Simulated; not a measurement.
# MgZnO2 (P3m1): further runs

Runs on MgZnO2. Level: PBEsol. Tasks: single point, equation of state.

All numbers are computed with an electronic-structure code; they aren't measurements. Logs are shortened: lines on timing, memory, paths and dates and some standing lists are left out, and cuts for length are marked.

## 1. Starting point

The structure is trigonal, space group P3m1 (No. 156). The conventional cell has a = 3.306 Å, b = 3.306 Å, c = 5.209 Å, α = 90.00°, β = 90.00°, γ = 120.00°. Zn (site symmetry 3m) is surrounded by 4 O at 2.01 Å. Mg (site symmetry 3m) has 4 O at 1.99 to 2.01 Å as nearest neighbours. O (site symmetry 3m) has 3 Mg at 1.99 Å and 1 Zn at 2.01 Å as nearest neighbours. O (site symmetry 3m) has 3 Zn at 2.01 Å and 1 Mg at 2.01 Å as nearest neighbours.

The cell comes from a database or a generator and needn't be the stable form of this composition.

## 2. Single point, PBEsol, 11.58 Å³/atom (volume scaled by 0.94)

input.yaml

```yaml
crystal:
  lattice:
    - [3.2382189873, 0.0, 0.0]
    - [-1.6191094936, 2.804379906, 0.0]
    - [0.0, 0.0, 5.1027619989]
  atoms:
    - { symbol: Zn, position: [0.6666666667, 0.3333333333, 0.003184] }
    - { symbol: Mg, position: [0.3333333333, 0.6666666667, 0.49674] }
    - { symbol: O, position: [0.6666666667, 0.3333333333, 0.389344] }
    - { symbol: O, position: [0.3333333333, 0.6666666667, 0.882732] }
hamiltonian:
  xc: pbesol
  pseudopotentials: { kind: paw }
kpoints:
  mp_grid: { grid: [9, 9, 5] }
scf:
  occupations: { method: fermi_dirac, width: 0.05 }
output:
  forces: true
  stress: true
  eigenvalues: true
```

Potentials or basis: built-in PAW.

The run is started by

```
$ dft run input.yaml --threads 2 --pin off --max-ram 5632MiB --backend cpu --events-out ev --progress --plain --runs-dir out
```

Standard output:

```text
Warning: RAYON_NUM_THREADS=2 ignored (pool sized by the plan → 2); use --threads N
Engine: dft, x86_64-unknown-linux-gnu
Pseudopotentials: kind: paw
Pseudopotential: Zn, paw, valence charge 12, recommended cutoff 420 eV (normal), Zn.paw
Pseudopotential: Mg, paw, valence charge 10, recommended cutoff 420 eV (normal), Mg.paw
Pseudopotential: O, paw, valence charge 6, recommended cutoff 420 eV (normal), O.paw
Functional definition: PBEsol
  exchange = pbesol_x
  correlation = pbesol_c
Crystal: 4 atoms, lattice volume = 46.339 Å³
Basis set: ecut = 420 eV, 929 PW (Γ), exchange–correlation on 48×48×72 points (8 copies of the dense FFT grid, shifted against one another)
Bands: 21, of which v1, the nominal top of the filled ones, is band 17 counted from 1 (16 counted from 0)
Symmetry: 6 space group operations
Space group: P3m1 (ITA 156), of the structure as read, at distance tolerance 3.6e-5 Å
k-points: 50 of 405 (time reversal used)
Non-local potential: Zn, projectors of the file, l = 0: 2, l = 1: 2, l = 2: 3, l = 3: 1
Non-local potential: Mg, projectors of the file, l = 0: 3, l = 1: 2, l = 2: 1
Non-local potential: O, projectors of the file, l = 0: 2, l = 1: 2, l = 2: 1
PAW form: soft (Blöchl's): semilocal exchange-correlation on the pseudo side does not see the compensation charge
PAW frozen core: Zn, regenerated for the run's functional, and the local potential with it (the file was generated under x = pbe(κ = 0.804, μ = 0.2195149727645171), c = pbe(β = 0.06672455060314922))
PAW frozen core: Mg, regenerated for the run's functional, and the local potential with it (the file was generated under x = pbe(κ = 0.804, μ = 0.2195149727645171), c = pbe(β = 0.06672455060314922))
PAW frozen core: O, regenerated for the run's functional, and the local potential with it (the file was generated under x = pbe(κ = 0.804, μ = 0.2195149727645171), c = pbe(β = 0.06672455060314922))
PAW one-centre angular grid: Zn, 590 points (default); XC on 64 Gauss nodes
PAW one-centre angular grid: Mg, 110 points (default); XC on 64 Gauss nodes
PAW one-centre angular grid: O, 110 points (default); XC on 64 Gauss nodes
Initial density: superposition of atomic densities (neutral atoms: chi_scale 0, normalization atom), corrected by the library's trained network
Initial wavefunctions: pseudopotential atomic-orbital guess
Functional: x = pbesol(κ = 0.804, μ = 0.12345679012345678), c = pbesol(β = 0.046)
SCF iter   1: F=—  HF=-6317.803609 eV  |F-HF|=—  |Δ(HF+E_count)|=         —  Δρ=1.51e-2  dr2=8.81e-2  ethr=1.77e-3  ⟨swp⟩=5.9  Hψ=5093  notcnv=0
preconditioner: auto → Resta (q_TF=auto, 2.591 Å⁻¹)  ε∞=5.4  [insulator: Δε(μ)=1.637 eV  Ē_g=13.273 eV  σ=0.050 eV  W_gap=1.00  n_scr=22 (ndim 8)  ℏωp=27.8 eV  f_vac=0.035  D(μ)=0.00/eV (n_scr^D=0)  ε∞_Penn≈5.4]
SCF iter   2: F=—  HF=-6317.779289 eV  |F-HF|=—  |Δ(HF+E_count)|=   2.43e-2  Δρ=2.37e-3  dr2=1.16e-3  ethr=2.59e-4  ⟨swp⟩=2.5  Hψ=2104  notcnv=0
SCF iter   3: F=—  HF=-6317.779137 eV  |F-HF|=—  |Δ(HF+E_count)|=   1.53e-4  Δρ=1.18e-3  dr2=4.94e-4  ethr=3.41e-6  ⟨swp⟩=2.6  Hψ=1854  notcnv=0
SCF iter   4: F=—  HF=-6317.779155 eV  |F-HF|=—  |Δ(HF+E_count)|=   1.89e-5  Δρ=5.50e-4  dr2=1.25e-4  ethr=1.45e-6  ⟨swp⟩=1.0  Hψ=1050  notcnv=0
SCF iter   5: F=—  HF=-6317.779140 eV  |F-HF|=—  |Δ(HF+E_count)|=   1.59e-5  Δρ=1.73e-4  dr2=1.23e-5  ethr=3.69e-7  ⟨swp⟩=2.2  Hψ=1804  notcnv=0
SCF iter   6: F=—  HF=-6317.779166 eV  |F-HF|=—  |Δ(HF+E_count)|=   2.64e-5  Δρ=6.38e-5  dr2=1.41e-6  ethr=3.62e-8  ⟨swp⟩=2.0  Hψ=1833  notcnv=0
SCF iter   7: F=—  HF=-6317.779167 eV  |F-HF|=—  |Δ(HF+E_count)|=   5.61e-7  Δρ=2.41e-5  dr2=2.35e-7  ethr=4.14e-9  ⟨swp⟩=2.0  Hψ=1600  notcnv=0
SCF iter   8: F=-6317.779167 eV  HF=-6317.779167 eV  |F-HF|=2.93e-8  |Δ(HF+E_count)|=   7.36e-9  Δρ=7.71e-6  dr2=2.40e-8  ethr=2.94e-10  ⟨swp⟩=4.2  Hψ=3710  notcnv=0
SCF 1 converged in 8 iterations: F = -6317.779167 eV  dr2 = 2.40e-8
SCF converged after 8 iterations
Free energy (F): -6317.779167 eV
Harris-Foulkes:  -6317.779167 eV  (|F-HF|=2.93e-8)
Internal energy: -6317.779167 eV  (E = F + TS)
E sigma→0 (E₀):  -6317.779167 eV
Fermi energy:    7.421147 eV
--- Per-component energies (eV) ---
  E_band       = -296.499552
  E_kinetic    = 560.008360
  E_local      = -3848.229263  (includes V_loc(G=0)·N_el)
  E_nonlocal   = 813.003220
  E_hartree    = 1477.857465
  E_xc         = -311.067093
  E_vxc        = -278.158091  (∫ρ·V_xc dr)
  E_paw        = -2379.963232  (= ΣΔE_a)
  E_vpaw       = -498.847363  (= ΣTr[D̂ρ^β])
  E_aug_tail   = 0.004551  (compensation charges beyond the density's cutoff)
  E_ewald      = -2630.319968
  E_core_change = 0.926793  (= ΣΔE_core)
  E_smearing   = -0.000000  (= −TS)
  E_closure    = 0.000000  (closes the sum)
  Σ components = -6317.779167   (vs F -6317.779167, Δ=0.00e0)
--- Forces (eV/Å), atoms counted from 1 ---
  atom   1  Zn     0.00000000     0.00000000     0.02222632
  atom   2  Mg    -0.00000000     0.00000000    -0.02828528
  atom   3  O      0.00000000     0.00000000    -0.09584523
  atom   4  O      0.00000000     0.00000000     0.10195129
  max |Σ_I F_I| component: 4.71e-5 eV/Å
--- Stress (GPa, compression-positive) ---
        3.055961       0.000000      -0.000000
        0.000000       3.055961      -0.000000
       -0.000000      -0.000000       2.459577
  P = ⅓ Tr σ = 2.8572 GPa (28.572 kbar)
--- Band table (eV; the first three rows and the last of 50) ---
  k-point 0: bands = ["-65.5897", "-32.5605", "-32.5275", "-32.5275", "-10.9909", "-10.0811", "1.1705", "1.1705", "1.4640", "2.0206", "2.2921", "2.2921", "5.1009", "5.1009", "6.2441", "6.4880", "6.4880", "8.2482", "13.3156", "15.4564", "19.8798"]
  k-point 1: bands = ["-65.5897", "-32.5605", "-32.5275", "-32.5275", "-10.9274", "-10.1536", "1.1697", "1.1697", "1.2838", "2.2848", "2.2848", "2.3133", "5.1313", "5.1313", "5.7708", "6.4705", "6.4705", "8.9234", "12.8120", "15.9654", "19.7715"]
  k-point 2: bands = ["-65.5897", "-32.5606", "-32.5275", "-32.5275", "-10.7873", "-10.3084", "1.1220", "1.1679", "1.1679", "2.2731", "2.2731", "2.6903", "5.1814", "5.1814", "5.1939", "6.4393", "6.4393", "10.0888", "11.8135", "17.1306", "18.7723"]
  k-point 49: bands = ["-65.5873", "-32.5570", "-32.5557", "-32.5469", "-10.2060", "-9.8294", "1.3080", "1.5483", "1.6949", "2.0409", "2.2511", "2.6326", "3.1324", "3.8213", "4.3809", "5.2026", "5.5453", "14.2178", "14.6716", "14.9401", "15.3728"]
```

Run time: 1.9 s. Hardware: 2 threads of Intel Xeon Platinum 8488C (Sapphire Rapids), shared host; peak memory 0.43 GiB.

Results:

* Free energy: -6317.7792 eV
* Pressure: 2.9 GPa
* Largest force: 0.102 eV/Å
* Band gap on the k mesh: 1.76 eV, direct

Caveat: odd divisions of the mesh miss points on the zone boundary, where band edges often lie, so the gap on the mesh can be too wide; the pressure holds a Pulay correction of +0.7 GPa for the finite cutoff; the PAW data sets come from PBE, with cores solved anew for the run's functional, which leaves a small shift of forces and pressure.

## 3. Single point, PBEsol, 11.83 Å³/atom (volume scaled by 0.96)

input.yaml, as its differences from that of step 2:

```diff
@@ -2,5 +2,5 @@
   lattice:
-    - [3.2382189873, 0.0, 0.0]
-    - [-1.6191094936, 2.804379906, 0.0]
-    - [0.0, 0.0, 5.1027619989]
+    - [3.2610240978, 0.0, 0.0]
+    - [-1.6305120488, 2.824129711, 0.0]
+    - [0.0, 0.0, 5.1386981266]
   atoms:
@@ -21 +21,5 @@
   eigenvalues: true
+  write_density: true
+  write_potential: true
+  elf: true
+  volumetric_format: npy
```

Potentials or basis: built-in PAW.

The run is started by

```
$ dft run input.yaml --threads 2 --pin off --max-ram 5632MiB --backend cpu --events-out ev --progress --plain --runs-dir out
```

Run time: 2.6 s. Hardware: 2 threads of Intel Xeon Platinum 8488C (Sapphire Rapids), shared host; peak memory 0.43 GiB.

It converged, with:

```yaml
Free_energy: -6317.7874 eV
Pressure: -0.1 GPa
Largest_force: 0.123 eV/Å
Band_gap_on_the_k_mesh: 1.71 eV, direct
```

Caveat: odd divisions of the mesh miss points on the zone boundary, where band edges often lie, so the gap on the mesh can be too wide; the pressure holds a Pulay correction of +0.6 GPa for the finite cutoff; the PAW data sets come from PBE, with cores solved anew for the run's functional, which leaves a small shift of forces and pressure.

## 4. Single point, PBEsol, 12.08 Å³/atom (volume scaled by 0.98)

input.yaml, as its differences from that of step 3:

```diff
@@ -2,5 +2,5 @@
   lattice:
-    - [3.2610240978, 0.0, 0.0]
-    - [-1.6305120488, 2.824129711, 0.0]
-    - [0.0, 0.0, 5.1386981266]
+    - [3.2835146298, 0.0, 0.0]
+    - [-1.6417573149, 2.8436070831, 0.0]
+    - [0.0, 0.0, 5.1741385439]
   atoms:
@@ -21,5 +21 @@
   eigenvalues: true
-  write_density: true
-  write_potential: true
-  elf: true
-  volumetric_format: npy
```

The run is started by

```
$ dft run input.yaml --threads 2 --pin off --max-ram 5632MiB --backend cpu --events-out ev --progress --plain --runs-dir out
```

Run time: 1.9 s. Hardware: 2 threads of Intel Xeon Platinum 8488C (Sapphire Rapids), shared host; peak memory 0.42 GiB.

The run converged. Its results:

* Free energy: -6317.7791 eV
* Pressure: -2.7 GPa
* Largest force: 0.147 eV/Å
* Band gap on the k mesh: 1.66 eV, direct

Caveat: odd divisions of the mesh miss points on the zone boundary, where band edges often lie, so the gap on the mesh can be too wide; the pressure holds a Pulay correction of +0.6 GPa for the finite cutoff; the PAW data sets come from PBE, with cores solved anew for the run's functional, which leaves a small shift of forces and pressure.

## 5. Single point, PBEsol, 12.32 Å³/atom

input.yaml, as its differences from that of step 4:

```diff
@@ -2,5 +2,5 @@
   lattice:
-    - [3.2835146298, 0.0, 0.0]
-    - [-1.6417573149, 2.8436070831, 0.0]
-    - [0.0, 0.0, 5.1741385439]
+    - [3.3057012125, 0.0, 0.0]
+    - [-1.6528506062, 2.8628212273, 0.0]
+    - [0.0, 0.0, 5.2091]
   atoms:
```

The run is started by

```
$ dft run input.yaml --threads 2 --pin off --max-ram 5632MiB --backend cpu --events-out ev --progress --plain --runs-dir out
```

It took 1.9 s on 2 threads of Intel Xeon Platinum 8488C (Sapphire Rapids), shared host; peak memory 0.43 GiB.

Results (log left out):

```yaml
Free_energy: -6317.7554 eV
Pressure: -5.0 GPa
Largest_force: 0.168 eV/Å
Band_gap_on_the_k_mesh: 1.62 eV, direct
```

Caveat: odd divisions of the mesh miss points on the zone boundary, where band edges often lie, so the gap on the mesh can be too wide; the pressure holds a Pulay correction of +0.6 GPa for the finite cutoff; the PAW data sets come from PBE, with cores solved anew for the run's functional, which leaves a small shift of forces and pressure.

## 6. Single point, PBEsol, 12.57 Å³/atom (volume scaled by 1.02)

input.yaml, as its differences from that of step 5:

```diff
@@ -2,5 +2,5 @@
   lattice:
-    - [3.3057012125, 0.0, 0.0]
-    - [-1.6528506062, 2.8628212273, 0.0]
-    - [0.0, 0.0, 5.2091]
+    - [3.3275939115, 0.0, 0.0]
+    - [-1.6637969557, 2.8817808608, 0.0]
+    - [0.0, 0.0, 5.2435983564]
   atoms:
@@ -21 +21,5 @@
   eigenvalues: true
+  write_density: true
+  write_potential: true
+  elf: true
+  volumetric_format: npy
```

Potentials or basis: built-in PAW.

The run is started by

```
$ dft run input.yaml --threads 2 --pin off --max-ram 5632MiB --backend cpu --events-out ev --progress --plain --runs-dir out
```

Wall time 2.5 s (2 threads of Intel Xeon Platinum 8488C (Sapphire Rapids), shared host); peak memory 0.45 GiB.

Results (log left out):

```yaml
Free_energy: -6317.7182 eV
Pressure: -7.1 GPa
Largest_force: 0.187 eV/Å
Band_gap_on_the_k_mesh: 1.57 eV, direct
```

Caveat: odd divisions of the mesh miss points on the zone boundary, where band edges often lie, so the gap on the mesh can be too wide; the pressure holds a Pulay correction of +0.6 GPa for the finite cutoff; the PAW data sets come from PBE, with cores solved anew for the run's functional, which leaves a small shift of forces and pressure.

## 7. Single point, PBEsol, 12.82 Å³/atom (volume scaled by 1.04)

input.yaml, as its differences from that of step 6:

```diff
@@ -2,5 +2,5 @@
   lattice:
-    - [3.3275939115, 0.0, 0.0]
-    - [-1.6637969557, 2.8817808608, 0.0]
-    - [0.0, 0.0, 5.2435983564]
+    - [3.3492022697, 0.0, 0.0]
+    - [-1.6746011348, 2.9004942479, 0.0]
+    - [0.0, 0.0, 5.2776486504]
   atoms:
@@ -21,5 +21 @@
   eigenvalues: true
-  write_density: true
-  write_potential: true
-  elf: true
-  volumetric_format: npy
```

The run is started by

```
$ dft run input.yaml --threads 2 --pin off --max-ram 5632MiB --backend cpu --events-out ev --progress --plain --runs-dir out
```

Run time: 1.9 s. Hardware: 2 threads of Intel Xeon Platinum 8488C (Sapphire Rapids), shared host; peak memory 0.43 GiB.

It converged, with:

| Property | Result |
| --- | --- |
| Free energy | -6317.6687 eV |
| Pressure | -9.0 GPa |
| Largest force | 0.204 eV/Å |
| Band gap on the k mesh | 1.53 eV, direct |

Caveat: odd divisions of the mesh miss points on the zone boundary, where band edges often lie, so the gap on the mesh can be too wide; the pressure holds a Pulay correction of +0.6 GPa for the finite cutoff; the PAW data sets come from PBE, with cores solved anew for the run's functional, which leaves a small shift of forces and pressure.

## 8. Single point, PBEsol, 13.06 Å³/atom (volume scaled by 1.06)

input.yaml, as its differences from that of step 7:

```diff
@@ -2,5 +2,5 @@
   lattice:
-    - [3.3492022697, 0.0, 0.0]
-    - [-1.6746011348, 2.9004942479, 0.0]
-    - [0.0, 0.0, 5.2776486504]
+    - [3.3705353434, 0.0, 0.0]
+    - [-1.6852676716, 2.9189692317, 0.0]
+    - [0.0, 0.0, 5.3112651533]
   atoms:
```

The run is started by

```
$ dft run input.yaml --threads 2 --pin off --max-ram 5632MiB --backend cpu --events-out ev --progress --plain --runs-dir out
```

Run time: 2 s. Hardware: 2 threads of Intel Xeon Platinum 8488C (Sapphire Rapids), shared host; peak memory 0.42 GiB.

The run converged. Its results:

| Item | Value |
| --- | --- |
| Free energy | -6317.6082 eV |
| Pressure | -10.7 GPa |
| Largest force | 0.218 eV/Å |
| Band gap on the k mesh | 1.48 eV, direct |

Caveat: odd divisions of the mesh miss points on the zone boundary, where band edges often lie, so the gap on the mesh can be too wide; the pressure holds a Pulay correction of +0.6 GPa for the finite cutoff; the PAW data sets come from PBE, with cores solved anew for the run's functional, which leaves a small shift of forces and pressure.

## 9. Equation of state, PBEsol

Potentials or basis: built-in PAW.

This step only gathers the single runs of the series.

Results:

```yaml
Equilibrium_volume: 11.83 Å³/atom
Bulk_modulus_at_fixed_shape_and_positions: 132 GPa
Pressure_derivative_of_the_bulk_modulus: 4.1
```

Energy against volume, from the lowest point:
```
volume (Å³/atom)  energy (meV/atom)
          11.585               2.07
          11.831               0.00
          12.078               2.08
          12.324               8.01
          12.571              17.31
          12.817              29.70
          13.064              44.81
```

Caveat: the cell was scaled at fixed shape and fractional positions, which overstates the stiffness of a crystal with free parameters, most of all of layers and chains.
